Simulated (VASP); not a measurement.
Crystal: InTe.

```xyz
2
Lattice="0.0000 3.0800 3.0800 3.0800 0.0000 3.0800 3.0800 3.0800 0.0000" Properties=species:S:1:pos:R:3 pbc="T T T"
Te    3.0800    3.0800    3.0800
In    0.0000    0.0000    0.0000
```

* Program: VASP 6.6.1
* Task: relaxation of cell and atoms
* Functional: PBE
* Dispersion: TS
* Potentials or basis: VASP PAW PBE potentials, release 64 (Te, In_d)
* Cutoff: 600 eV
* k mesh: 8 × 8 × 8
* Occupations: fermi-dirac, width 0.05 eV
* Spin: no spin polarisation

At the start: pressure 1.7 GPa; volume 29.22 Å³/atom.

Problem. How do energy, volume and symmetry change on relaxing?

Solution. Over 15 steps the energy falls by 4.0 meV/atom and the volume is 30.04 Å³/atom (+2.8 %); space group Fm-3m (No. 225, to 0.05 Å).

The path:
```csv
step,energy change (eV),largest force (eV/Å),pressure (GPa),volume (Å³)
1,0.0000,0.0000,1.72,58.44
2,-0.0055,0.0000,-0.85,61.12
3,-0.0081,0.0000,-0.07,60.08
4,-0.0080,0.0000,0.07,60.01
5,-0.0081,0.0000,0.05,60.04
6,-0.0081,0.0000,0.05,60.04
7,-0.0081,0.0000,0.04,60.05
8,-0.0081,0.0000,0.05,60.05
9,-0.0081,0.0000,0.05,60.05
10,-0.0081,0.0000,0.05,60.05
11,-0.0081,0.0000,0.05,60.05
12,-0.0081,0.0000,0.04,60.06
13,-0.0081,0.0000,0.04,60.06
14,-0.0081,0.0000,0.03,60.07
15,-0.0081,0.0000,0.01,60.09
```

Final structure:
```yaml
crystal:
  lattice:
    - [0.00000, 3.10878, 3.10878]
    - [3.10878, 0.00000, 3.10878]
    - [3.10878, 3.10878, 0.00000]
  atoms:
    - { symbol: Te, position: [0.50000, 0.50000, 0.50000] }
    - { symbol: In, position: [0.00000, 0.00000, 0.00000] }
```

Caveat: atom-pairwise D2, TS and ULG terms overbind metals; pairwise dispersion overbinds metals, which lowers pressure and volume.

Time and hardware: the VASP run behind this (2 atoms in its input) needed 4 min (wall time) on one MPI rank of Intel Xeon Platinum 8488C (Sapphire Rapids). Command: `mpirun -np 1 vasp_std > vasp.out`. The host was shared with other jobs.
